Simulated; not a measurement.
Rough cost of magnetic runs on OsRu (P-6m2), 1 thread of Arm Neoverse V1, on a shared host.

```yaml
crystal:
  lattice:
    - [2.72701, 0.00000, 0.00000]
    - [-1.36351, 2.36166, 0.00000]
    - [0.00000, 0.00000, 4.30032]
  atoms:
    - { symbol: Ru, position: [0.00000, 0.00000, 0.00000] }
    - { symbol: Os, position: [0.33333, 0.66667, 0.50000] }
```

| run | functional, mesh | k points solved | bands | iterations | wall time (s) | peak memory (GiB) |
| --- | --- | --- | --- | --- | --- | --- |
| PAW: total moment held at 2.8 μB | PBE, 12×12×7 | 76 | 22 | 10 | 12 | 0.36 |
| PAW: total moment held at 0.4 μB | PBE, 12×12×7 | 76 | 21 | 11 | 11 | 0.36 |
| LAPW: no spin polarisation | PBE, 12×12×7 | 76 | 44 | 11 | 63 | 0.44 |
| PAW: field of 500 T on the spins | PBE, 12×12×7 | 76 | 21 | 16 | 13 | 0.36 |
| LAPW: total moment held at 0.4 μB | PBE, 12×12×7 | 76 | 44 | 12 | 120 | 0.64 |
| LAPW: free moments | PBE, 12×12×7 | 76 | 45 | 18 | 190 | 0.65 |
| LAPW: total moment held at 1 μB | PBE, 12×12×7 | 76 | 44 | 11 | 110 | 0.64 |
| PAW: total moment held at 0.7 μB | PBE, 12×12×7 | 76 | 21 | 10 | 10 | 0.36 |
| AE-PAW: total moment held at 0.7 μB | PBE, 12×12×7 | 76 | 21 | 12 | 32 | 0.8 |

Question: Roughly how much dearer is an iteration by LAPW than by PAW among the runs with the first row's mesh and spin treatment (collinear)?

Answer: About 10 times (medians of wall time over iterations; times from a shared host are rough).
